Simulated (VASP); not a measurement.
# FePt3 (Isoferroplatinum) (Pm-3m) in VASP: further runs

One crystal, FePt3 (Isoferroplatinum), is run at these levels: PBE+D2+U, PBEsol+D3(BJ)+U, r2SCAN; tasks: single point, electrostatic potential, band structure.

Everything below comes from runs of VASP 6.6.1. Logs are shortened: lines on timing, memory, paths and dates and some standing lists are left out, and cuts for length are marked.

## 1. The structure

It takes space group Pm-3m (No. 221, cubic). The conventional cell has a = 3.864 Å, b = 3.864 Å, c = 3.864 Å, α = 90.00°, β = 90.00°, γ = 90.00°. Pt (site symmetry 4/mmm) is surrounded by 8 Pt at 2.73 Å and 4 Fe at 2.73 Å. Fe (site symmetry m-3m) is surrounded by 12 Pt at 2.73 Å.

## 2. Single point, PBE+D2+U, collinear spin, ferromagnetic start (volume scaled by 1.04)

INCAR reads:

```
SYSTEM = FePt3
PREC = Accurate
ENCUT = 520
EDIFF = 1E-7
ISMEAR = 0
SIGMA = 0.01
LREAL = .False.
LASPH = .True.
NELM = 150
ALGO = Normal
ISIF = 2
LWAVE = .False.
LCHARG = .False.
ISPIN = 2
MAGMOM = 0 0 0 3
LORBIT = 11
LMAXMIX = 4
LDAU = .True.
LDAUTYPE = 2
LDAUL = 2 2
LDAUU = 5 3
LDAUJ = 0 0
LDAUPRINT = 1
GGA = PE
IVDW = 1
```

KPOINTS reads:

```
regular mesh
0
Gamma
  4 4 4
  0 0 0
```

POSCAR reads:

```
FePt3
1.0
    3.9148479364      0.0000000000      0.0000000000
    0.0000000000      3.9148479364      0.0000000000
    0.0000000000      0.0000000000      3.9148479364
Pt Fe
3 1
Direct
    0.5000000000      0.5000000000      0.0000000000
    0.5000000000      0.0000000000      0.5000000000
    0.0000000000      0.5000000000      0.5000000000
    0.0000000000      0.0000000000      0.0000000000
```

Potentials or basis: VASP PAW PBE potentials, release 64 (Pt, Fe).

Command:

```bash
> cat potpaw_PBE.64/Pt/POTCAR potpaw_PBE.64/Fe/POTCAR > POTCAR
> mpirun -np 1 vasp_std > vasp.out
```

OUTCAR:

```text
SYSTEM = FePt3
   PREC = Accurate
   ENCUT = 520
   EDIFF = 1E-7
   ISMEAR = 0
   LREAL = .False.
   LASPH = .True.
   NELM = 150
   ISIF = 2
   ISPIN = 2
   LORBIT = 11
   GGA = PE
   IVDW = 1
  IVDW =   1

 ion  position               nearest neighbor table
   1  0.500  0.500  0.000-   2 2.77   3 2.77   4 2.77   2 2.77   3 2.77   2 2.77   4 2.77   2 2.77
                             3 2.77   4 2.77   3 2.77   4 2.77
   2  0.500  0.000  0.500-   1 2.77   3 2.77   4 2.77   1 2.77   4 2.77   1 2.77   3 2.77   1 2.77
                             3 2.77   4 2.77   4 2.77   3 2.77
   3  0.000  0.500  0.500-   1 2.77   2 2.77   4 2.77   1 2.77   4 2.77   2 2.77   4 2.77   4 2.77
                             1 2.77   2 2.77   1 2.77   2 2.77
   4  0.000  0.000  0.000-   1 2.77   2 2.77   3 2.77   2 2.77   3 2.77   1 2.77   3 2.77   3 2.77
                             1 2.77   2 2.77   2 2.77   1 2.77

  LATTYP: Found a simple cubic cell.
 ALAT       =     3.9148479364

  Lattice vectors:

 A1 = (   3.9148479364,   0.0000000000,   0.0000000000)
 A2 = (   0.0000000000,   3.9148479364,   0.0000000000)
 A3 = (   0.0000000000,   0.0000000000,   3.9148479364)

Analysis of symmetry for initial positions (statically):
=====================================================================
 Subroutine PRICEL returns:
 Original cell was already a primitive cell.

 Routine SETGRP: Setting up the symmetry group for a
 simple cubic supercell.

 Subroutine GETGRP returns: Found 48 space group operations
 (whereof 48 operations were pure point group operations)
 out of a pool of 48 trial point group operations.

The static configuration has the point symmetry O_h .

Analysis of symmetry for dynamics (positions and initial velocities):
=====================================================================
 Subroutine PRICEL returns:
 Original cell was already a primitive cell.

 Routine SETGRP: Setting up the symmetry group for a
 simple cubic supercell.

 Subroutine GETGRP returns: Found 48 space group operations
 (whereof 48 operations were pure point group operations)
 out of a pool of 48 trial point group operations.

The dynamic configuration has the point symmetry O_h .

Analysis of structural, dynamic, and magnetic symmetry:
=====================================================================
 Subroutine PRICEL returns:
 Original cell was already a primitive cell.

 Routine SETGRP: Setting up the symmetry group for a
 simple cubic supercell.

 Subroutine GETGRP returns: Found 48 space group operations
 (whereof 48 operations were pure point group operations)
 out of a pool of 48 trial point group operations.

The overall configuration has the point symmetry O_h .

 Subroutine INISYM returns: Found 48 space group operations
 (whereof 48 operations are pure point group operations),
 and found     1 'primitive' translations

----------------------------------------------------------------------------------------

                                     Primitive cell

  volume of cell :      59.9991

  direct lattice vectors                    reciprocal lattice vectors
     3.914847936  0.000000000  0.000000000     0.255437763  0.000000000  0.000000000
     0.000000000  3.914847936  0.000000000     0.000000000  0.255437763  0.000000000
     0.000000000  0.000000000  3.914847936     0.000000000  0.000000000  0.255437763

  length of vectors
     3.914847936  3.914847936  3.914847936     0.255437763  0.255437763  0.255437763

  position of ions in fractional coordinates (direct lattice)
     0.500000000  0.500000000  0.000000000
     0.500000000  0.000000000  0.500000000
     0.000000000  0.500000000  0.500000000
     0.000000000  0.000000000  0.000000000

  ion indices of the primitive-cell ions
[... 71 lines left out ...]
   TEBEG  =    0.0;   TEEND  =   0.0 temperature during run
   PSTRESS=    0.0 pullay stress
   NELECT =      38.0000    total number of electrons
   NUPDOWN=      -1.0000    fix difference up-down
   EMIN   =  10.00;   EMAX   =-10.00  energy-range for DOS
[... 23 lines left out ...]
  o =  0.9582  v =  0.0000 -0.9949  0.0000 -0.1012  0.0000  0.0000  0.0000  0.0000  0.0000  0.0000      0.0000  0.0000  0.0000  0.0000  0.0000  0.0000  0.0000  0.0000  0.0000  0.0000
  o =  0.9582  v =  0.0000 -0.1012  0.0000  0.9949  0.0000  0.0000  0.0000  0.0000  0.0000  0.0000      0.0000  0.0000  0.0000  0.0000  0.0000  0.0000  0.0000  0.0000  0.0000  0.0000

 number of electron      38.0000003 magnetization       5.0938414

 Free energy of the ion-electron system (eV)
  ---------------------------------------------------
  ext. energy  EPLUGINS =         0.00000000
  ---------------------------------------------------
  free energy    TOTEN  =       -15.40415877 eV

  energy without entropy =      -15.40345140  energy(sigma->0) =      -15.40380508

 E-fermi :   8.9995     XC(G=0): -12.9810

 val. band max:        8.9272910091   @ k =   0.5000   0.5000   0.5000
 cond. band min:       9.0005005176   @ k =   0.5000   0.5000   0.0000
 fundamental gap:      0.0732095085
 Fermi energy:         8.9994677551

 spin component 1

 k-point     1 :       0.0000    0.0000    0.0000
  band No.  band energies     occupation
      1      -0.0786      1.00000
      2       1.1164      1.00000
      3       1.4051      1.00000
      4       1.4051      1.00000
      5       1.5606      1.00000
      6       1.5606      1.00000
[... 269 lines left out ...]
     24       9.6273      0.00000
     25      13.9165      0.00000
 Fermi energy:         8.9994677551

 spin component 2

 k-point     1 :       0.0000    0.0000    0.0000
  band No.  band energies     occupation
      1       0.0233      1.00000
      2       1.4832      1.00000
      3       2.7412      1.00000
      4       2.7413      1.00000
      5       3.1438      1.00000
      6       3.1438      1.00000
[... 269 lines left out ...]
     24      10.4003      0.00000
     25      14.9934      0.00000

------------------------ aborting loop because EDIFF is reached ----------------------------------------

  DFT-D2 method for vdW energy calculation

  Number of pair interactions contributing to vdW energy:   87272

  Edisp (eV):   -5.22821

  FORCE on cell =-STRESS in cart. coord.  units (eV):
  Direction    XX          YY          ZZ          XY          YZ          ZX
  --------------------------------------------------------------------------------------
  -------------------------------------------------------------------------------------
  Total     -10.38296   -10.38296   -10.38296     0.00000     0.00000     0.00000
  in kB    -277.25999  -277.25999  -277.25999     0.00000     0.00000     0.00000
  external pressure =     -277.26 kB  Pullay stress =        0.00 kB

 VOLUME and BASIS-vectors are now :
 -----------------------------------------------------------------------------
  energy-cutoff  :      520.00
  volume of cell :       60.00
      direct lattice vectors                 reciprocal lattice vectors
     3.914847936  0.000000000  0.000000000     0.255437763  0.000000000  0.000000000
     0.000000000  3.914847936  0.000000000     0.000000000  0.255437763  0.000000000
     0.000000000  0.000000000  3.914847936     0.000000000  0.000000000  0.255437763

 POSITION                                       TOTAL-FORCE (eV/Angst)
 -----------------------------------------------------------------------------------
      1.95742      1.95742      0.00000         0.000000      0.000000      0.000000
      1.95742      0.00000      1.95742         0.000000      0.000000      0.000000
      0.00000      1.95742      1.95742         0.000000      0.000000      0.000000
      0.00000      0.00000      0.00000         0.000000      0.000000      0.000000
 -----------------------------------------------------------------------------------
    total drift:                                0.000000      0.000000     -0.000000

  FREE ENERGIE OF THE ION-ELECTRON SYSTEM (eV)
  ---------------------------------------------------
  free  energy   TOTEN  =       -20.6323681011 eV

  energy  without entropy=      -20.6316607257  energy(sigma->0) =      -20.63201441

 total charge

# of ion       s       p       d       tot
------------------------------------------
    1        0.625   0.526   8.475   9.626
    2        0.625   0.526   8.475   9.626
    3        0.625   0.526   8.475   9.626
    4        0.379   0.386   5.881   6.647
--------------------------------------------------
tot          2.254   1.965  31.305  35.524

 magnetization (x)

# of ion       s       p       d       tot
------------------------------------------
    1       -0.013  -0.049   0.580   0.519
    2       -0.013  -0.049   0.580   0.519
    3       -0.013  -0.049   0.580   0.519
    4        0.007   0.003   3.678   3.688
--------------------------------------------------
tot         -0.031  -0.143   5.420   5.246
```

Wall time 35 s (1 thread of Intel Xeon Platinum 8559C (Emerald Rapids), shared host); peak memory 0.19 GiB.

The run converged, but some of its settings lie outside the range that counts as converged (typed here: k = 4 × 4 × 4; ISMEAR = 0; SIGMA = 0.01), so its numbers aren't taken as properties of the crystal.

What came out:

```yaml
Free_energy: -20.6324 eV
Pressure: -27.7 GPa
Band_gap_on_the_k_mesh: none (metal or under the smearing width)
Net_moment: 5.09 μB per cell
Site_moments: Pt +0.52; Fe +3.69 μB
Valence_electrons_inside_the_program's_atomic_spheres: Pt 9.63; Fe 6.65
Dispersion_energy_per_atom: -1.307 eV
```

Caveat: the k mesh is coarse (spacing up to 0.40 Å⁻¹), so the values aren't converged; atom-pairwise D2, TS and ULG terms overbind metals; pairwise dispersion overbinds metals, which lowers pressure and volume; the U is typed as a test and isn't derived for this compound.

## 3. Electrostatic potential, PBEsol+D3(BJ)+U, collinear spin, random start

INCAR reads:

```
PREC = Accurate
ENCUT = 520
EDIFF = 1E-7
ISMEAR = 1
SIGMA = 0.1
LREAL = F
LASPH = T
NELM = 150
ALGO = Fast
ISIF = 2
LWAVE = F
LCHARG = T
ISPIN = 2
MAGMOM = 0 0 0 -2.79
LORBIT = 11
LMAXMIX = 4
LDAU = T
LDAUTYPE = 1
LDAUL = 2 2
LDAUU = 4.5 6.2
LDAUJ = 0.5 0.5
LDAUPRINT = 1
GGA = PS
IVDW = 12
LVHAR = T
```

KPOINTS reads:

```
Automatic mesh
0
Gamma
  7 7 7
```

POSCAR reads:

```
FePt3
1.0
    3.8640000000      0.0000000000      0.0000000000
    0.0000000000      3.8640000000      0.0000000000
    0.0000000000      0.0000000000      3.8640000000
Pt Fe
3 1
Cartesian
    1.9320000000      1.9320000000      0.0000000000
    1.9320000000      0.0000000000      1.9320000000
    0.0000000000      1.9320000000      1.9320000000
    0.0000000000      0.0000000000      0.0000000000
```

Potentials or basis: VASP PAW PBE potentials, release 64 (Pt, Fe).

Command:

```bash
> cat potpaw_PBE.64/Pt/POTCAR potpaw_PBE.64/Fe/POTCAR > POTCAR
> mpirun -np 1 vasp_std > vasp.out
```

Run time: 62 s. Hardware: 1 thread of Intel Xeon Platinum 8559C (Emerald Rapids), shared host; peak memory 0.22 GiB.

Results (log left out):

```yaml
Free_energy: -21.6379 eV
Pressure: -13.5 GPa
Band_gap_on_the_k_mesh: none (metal or under the smearing width)
Net_moment: -5.21 μB per cell
Site_moments: Pt -0.46; Fe -3.94 μB
Valence_electrons_inside_the_program's_atomic_spheres: Pt 9.66; Fe 6.70
Dispersion_energy_per_atom: -0.626 eV
```

Levels at points of the mesh, in eV from the Fermi level:
Spin up:
| k point | band 14 | band 15 | band 16 | band 17 | band 18 | band 19 |
| --- | --- | --- | --- | --- | --- | --- |
| (0.00, 0.00, 0.00) | 1.06 | 1.06 | 1.06 | 1.31 | 1.31 | 1.31 |
Spin down:
```tsv
k point	band 18	band 19	band 20	band 21	band 22	band 23	band 24
(0.00, 0.00, 0.00)	-0.58	-0.10	-0.10	-0.10	1.93	1.93	1.93
```

Eigenvalues of the final occupation matrices:
```tsv
site	spin	trace	eigenvalues
site 1 d	1	3.99	0.72 0.72 0.82 0.84 0.88
site 1 d	2	4.50	0.89 0.89 0.90 0.90 0.92
site 2 d	1	3.98	0.72 0.72 0.82 0.84 0.88
site 2 d	2	4.50	0.89 0.89 0.90 0.90 0.92
site 3 d	1	3.98	0.72 0.72 0.82 0.84 0.88
site 3 d	2	4.50	0.89 0.89 0.90 0.90 0.92
site 4 d	1	0.97	0.10 0.10 0.26 0.26 0.26
site 4 d	2	4.89	0.98 0.98 0.98 0.98 0.98
```

Caveat: the PAW data sets were made with another functional, which shifts forces and pressure a little; pairwise dispersion overbinds metals, which lowers pressure and volume; the U is typed as a test and isn't derived for this compound.

## 4. Band structure, r2SCAN, collinear spin, ferromagnetic start

INCAR reads:

```
SYSTEM = FePt3
ALGO = Normal
EDIFF = 1E-7
ENCUT = 520
ISIF = 2
ISMEAR = -1
ISPIN = 2
LASPH = .True.
LCHARG = .False.
LMAXMIX = 4
LMIXTAU = .True.
LORBIT = 11
LREAL = .False.
LWAVE = .False.
MAGMOM = 0 0 0 3
METAGGA = R2SCAN
NBANDS = 31
NELM = 120
PREC = Accurate
SIGMA = 0.05
```

KPOINTS reads:

```
k-points
0
Gamma
  7 7 7
  0 0 0
```

POSCAR reads:

```
FePt3
1.0
    3.8640000000      0.0000000000      0.0000000000
    0.0000000000      3.8640000000      0.0000000000
    0.0000000000      0.0000000000      3.8640000000
Pt Fe
3 1
Direct
    0.5000000000      0.5000000000      0.0000000000
    0.5000000000      0.0000000000      0.5000000000
    0.0000000000      0.5000000000      0.5000000000
    0.0000000000      0.0000000000      0.0000000000
```

KPOINTS_OPT reads:

```
path GXMGRX,MR
20
line-mode
reciprocal
 0.0000000000  0.0000000000  0.0000000000  G
 0.0000000000  0.5000000000  0.0000000000  X

 0.0000000000  0.5000000000  0.0000000000  X
 0.5000000000  0.5000000000  0.0000000000  M

 0.5000000000  0.5000000000  0.0000000000  M
 0.0000000000  0.0000000000  0.0000000000  G

 0.0000000000  0.0000000000  0.0000000000  G
 0.5000000000  0.5000000000  0.5000000000  R

 0.5000000000  0.5000000000  0.5000000000  R
 0.0000000000  0.5000000000  0.0000000000  X

 0.5000000000  0.5000000000  0.0000000000  M
 0.5000000000  0.5000000000  0.5000000000  R
```

Command:

```bash
> cat potpaw_PBE.64/Pt/POTCAR potpaw_PBE.64/Fe/POTCAR > POTCAR
> mpirun -np 1 vasp_std > vasp.out
```

It took 8.1 min on 1 thread of Intel Xeon 6975P-C (Granite Rapids), shared host; peak memory 0.27 GiB.

It converged, with:

```
Free energy                                           : -169.9944 eV
Pressure                                              : 5.8 GPa
Band gap along the path                               : none (metal or under the smearing width)
Net moment                                            : 4.84 μB per cell
Site moments                                          : Pt +0.45; Fe +3.50 μB
Valence electrons inside the program's atomic spheres : Pt 9.41; Fe 6.81
```

Levels at the corners of the path, in eV from the Fermi level:
Spin up:
```
point  band 18  band 19  band 20  band 21  band 22  band 23  band 24  band 25
    Γ    -0.25     0.27     0.27     0.27     1.58     1.58     1.58     8.62
    X    -2.57    -2.38    -1.84    -1.18     0.27     7.31     7.58     7.58
    X    -2.57    -2.38    -1.84    -1.18     0.27     7.31     7.58     7.58
    M    -3.05    -2.18    -2.01    -0.70     0.69     1.80     1.80    10.40
    M    -3.05    -2.18    -2.01    -0.70     0.69     1.80     1.80    10.40
    Γ    -0.25     0.27     0.27     0.27     1.58     1.58     1.58     8.62
    Γ    -0.25     0.27     0.27     0.27     1.58     1.58     1.58     8.62
    R    -0.86    -0.86    -0.86    -0.39    -0.22    -0.22    -0.22     5.28
    R    -0.86    -0.86    -0.86    -0.39    -0.22    -0.22    -0.22     5.28
    X    -2.57    -2.38    -1.84    -1.18     0.27     7.31     7.58     7.58
    M    -3.05    -2.18    -2.01    -0.70     0.69     1.80     1.80    10.40
    R    -0.86    -0.86    -0.86    -0.39    -0.22    -0.22    -0.22     5.28
```
Spin down:
```csv
point,band 12,band 13,band 14,band 15,band 16,band 17,band 18,band 19,band 20,band 21
Γ,-1.13,0.27,0.93,0.93,0.93,1.27,1.27,1.27,1.27,1.27
X,-2.78,-2.09,-2.09,-2.01,-0.79,-0.33,-0.33,0.40,0.84,0.93
X,-2.78,-2.09,-2.09,-2.01,-0.79,-0.33,-0.33,0.40,0.84,0.93
M,-2.72,-2.72,-2.65,-1.81,-1.61,-1.60,-0.05,-0.05,0.40,2.03
M,-2.72,-2.72,-2.65,-1.81,-1.61,-1.60,-0.05,-0.05,0.40,2.03
Γ,-1.13,0.27,0.93,0.93,0.93,1.27,1.27,1.27,1.27,1.27
Γ,-1.13,0.27,0.93,0.93,0.93,1.27,1.27,1.27,1.27,1.27
R,-2.34,-0.92,-0.92,-0.92,-0.50,0.37,0.37,0.37,0.90,0.90
R,-2.34,-0.92,-0.92,-0.92,-0.50,0.37,0.37,0.37,0.90,0.90
X,-2.78,-2.09,-2.09,-2.01,-0.79,-0.33,-0.33,0.40,0.84,0.93
M,-2.72,-2.72,-2.65,-1.81,-1.61,-1.60,-0.05,-0.05,0.40,2.03
R,-2.34,-0.92,-0.92,-0.92,-0.50,0.37,0.37,0.37,0.90,0.90
```

Caveat: the PAW data sets were made with another functional, which shifts forces and pressure a little; spin-orbit coupling is left out, which moves the levels of the heavy elements.

## 5. For comparison

An earlier run on the cell as given: functional PBE; potentials or basis VASP PAW PBE potentials, release 64 (Pt, Fe); cutoff 520 eV; k mesh 7 × 7 × 7; occupations fermi-dirac, width 0.05 eV; collinear spin, ferromagnetic start; starting moments [0.0, 0.0, 0.0, 3.0] μB.

- Pressure: 8.7 GPa
- Band gap on the k mesh: none (metal or under the smearing width)
- Net moment: 4.25 μB per cell
- Site moments: Pt +0.34; Fe +3.19 μB
- Valence electrons inside the program's atomic spheres: Pt 9.39; Fe 6.88

## 6. The runs side by side

```csv
task,level,spin,U,smearing,LDAUTYPE,hund's J,gap on the mesh (eV),pressure (GPa),moment (μB)
electrostatic potential,PBEsol+D3(BJ)+U,"collinear, random start","Fe d U = 6.2 eV, J = 0.5 eV, Pt d U = 4.5 eV, J = 0.5 eV",methfessel-paxton 0.1 eV,1,0.5,none,-13.5,5.21
band structure,r2SCAN,"collinear, ferromagnetic start",-,fermi-dirac 0.05 eV,-,-,-,5.8,4.84
single point,PBE,"collinear, ferromagnetic start",-,fermi-dirac 0.05 eV,-,-,none,8.7,4.25
```

Alike in all rows: potentials or basis VASP PAW PBE potentials, release 64 (Pt, Fe); cell as given; k mesh 7 × 7 × 7; cutoff (eV) 520.

The pressure there spans -13.5 GPa (PBEsol+D3(BJ)+U) to 8.7 GPa (PBE); a positive pressure means that this level wants a larger cell, a negative one a smaller.

Caveats: the PAW data sets were made with another functional, which shifts forces and pressure a little (some runs); pairwise dispersion overbinds metals, which lowers pressure and volume (some runs); the U is typed as a test and isn't derived for this compound (some runs); spin-orbit coupling is left out, which moves the levels of the heavy elements (some runs).

Absolute energies hang on the potentials; compare differences alone.
